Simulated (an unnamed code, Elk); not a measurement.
## Deep levels in ZnPd

```
CELL_PARAMETERS angstrom
2.89914 0.00000 0.00000
0.00000 2.89914 0.00000
0.00000 0.00000 3.34600
ATOMIC_POSITIONS crystal
Zn 0.50000 0.50000 0.50000
Pd 0.00000 0.00000 0.00000
```

Atoms are numbered in the order listed.

The cell is COD entry 1538775, as deposited and not checked against the literature; nothing was relaxed.

Spin polarisation is left out, and whether a magnetic state lies lower isn't shown here.

Level of theory: DFT, PBE, all-electron APW+lo, Dirac cores, scalar-relativistic bands in Elk 11.2.3 with local patches.

The runs use a Γ-centred 11×11×10 k mesh, Fermi–Dirac smearing of 0.0272 eV, R·Kmax = 8 on the mean sphere radius, lmax = 10, no spin polarisation; the unnamed code's LAPW agrees with Elk's plain run of this crystal in finding no gap (where the two part, Elk's levels and gaps are left out).

Levels are Kohn–Sham eigenvalues in eV below the Fermi level. Cores are solved by the Dirac equation on point nuclei, without Breit or QED terms; the bands are scalar-relativistic. These are initial-state values: measured binding energies are usually larger (except deep s levels of the heaviest atoms), while splittings and shifts carry over better.

Pd2 (sphere radius 2.39 bohr, 44.61 e inside): 1s 24152.8, 2s 3525.4, 2p1/2 3269.9, 2p3/2 3110.5, 3s 635.34, 3p1/2 534.53, 3p3/2 506.74, 3d3/2 328.32, 3d5/2 322.78

(1) List the core levels of Zn1.

(2) What are the spin–orbit splittings of the core shells of Pd2?

Shifts from these values (positive: deeper below the Fermi level) under changes of the run:

```tsv
change	Zn1 1s (eV)	Zn1 3s (eV)	Pd2 1s (eV)	Pd2 3d5/2 (eV)
volume scaled by 1.04	-0.05	-0.07	-0.09	-0.10
functional PBEsol	-8.55	?	-13.76	+0.02
volume scaled by 0.98	+0.03	+0.04	+0.04	+0.05
volume scaled by 0.96	+0.06	+0.08	+0.09	+0.10
functional AM05	-17.23	?	-28.63	+0.09
volume scaled by 1.02	-0.03	-0.04	-0.04	-0.05
```

(3) What belongs in the row "functional AM05", column "Zn1 3s (eV)"?

(4) Give the missing entry: row "functional PBEsol", column "Zn1 3s (eV)".

## Answers

(1) 1s 9520.2, 2s 1154.83, 2p1/2 1016.61, 2p3/2 992.73, 3s 126.04.

(2) 2p 159.4 eV, 3p 27.8 eV, 3d 5.5 eV.

(3) -0.64.

(4) -0.39.

Wall times with 2 atoms in the input: unnamed code, 42 s, on one thread of Arm Neoverse N1 (where recorded). Time covers all that its run computed. Some hosts were shared, and the unnamed code was a development build.
